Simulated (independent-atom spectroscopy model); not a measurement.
NaTbSe₂: ion backscattering

Material: NaTbSe₂, density 5.502 g/cm³ (from a DFT-relaxed cell). Calculated for a thin film: kinematic factor at the mean atomic weight, Rutherford cross section in the laboratory frame with L'Ecuyer screening, area = atoms × cross section. Energy loss, isotope splitting and nuclear resonances are left out, resolution is ideal, and atoms about as light as the ion give no peak.

Conditions: 2 MeV ⁴He ions, scattering angle 165°.

| energy (keV) | assignment | relative intensity | kinematic factor | cross section (b/sr) |
| --- | --- | --- | --- | --- |
| 1001 | Na | 2.7 | 0.5007 | 0.153 |
| 1638 | Se | 54.9 | 0.8192 | 1.53 |
| 1811 | Tb | 100.0 | 0.9057 | 5.59 |
